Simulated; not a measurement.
## ZrSe2: relaxation of cell and atoms with PBEsol

The system is ZrSe2.

```
CELL_PARAMETERS angstrom
3.79800 0.00000 0.00000
-1.89900 3.28916 0.00000
0.00000 0.00000 6.19200
ATOMIC_POSITIONS crystal
Zr 0.00000 0.00000 0.00000
Se 0.66667 0.33333 0.75000
Se 0.33333 0.66667 0.25000
```

```yaml
Program: an electronic-structure code
Task: relaxation of cell and atoms
Functional: PBEsol
Potentials_or_basis: all-electron LAPW, scalar-relativistic
Basis_error_allowed: 0.002 eV/atom
k_mesh: 8 × 8 × 5
Occupations: fermi-dirac, width 0.05 eV
Spin: no spin polarisation
Target_pressure: 20 GPa
```

```yaml
Relaxed_volume: 18.57 Å³/atom
Relaxed_cell: a = 3.407 Å, b = 3.407 Å, c = 5.542 Å, α = 90.00°, β = 90.00°, γ = 120.00°
Space_group_after_relaxing_to_0.05_Å: P-3m1 (No. 164)
Energy_change_on_relaxing_the_enthalpy_is_what_falls: +264.0 meV/atom
Ionic_steps: 8
Pressure_after_relaxing: 20.0 GPa
```

The path:
| step | energy change (eV) | largest force (eV/Å) | volume (Å³) |
| --- | --- | --- | --- |
| 1 | 0.0000 | 0.0847 | 77.35 |
| 2 | 0.1979 | 1.3387 | 66.91 |
| 3 | 0.4416 | 0.5112 | 59.29 |
| 4 | 1.0705 | 0.4375 | 53.94 |
| 5 | 0.7670 | 0.0164 | 55.94 |
| 6 | 0.7805 | 0.0475 | 55.80 |
| 7 | 0.7921 | 0.0009 | 55.71 |
| 8 | 0.7921 | 0.0009 | 55.71 |

Final structure:
```xyz
3
Lattice="3.4069 0.0000 0.0000 -1.7035 2.9505 0.0000 0.0000 0.0000 5.5420" Properties=species:S:1:pos:R:3 pbc="T T T"
Zr    0.0000    0.0000    0.0000
Se    1.7035    0.9835    3.8708
Se    0.0000    1.9670    1.6712
```

It took 59 s on 2 threads of Arm Neoverse V2, on a shared host, peak memory 0.42 GiB.

Caveat: the volume moved by over 15 %; this functional lacks dispersion, which binds the layers, so the pressure and a relaxed spacing across them are unreliable.
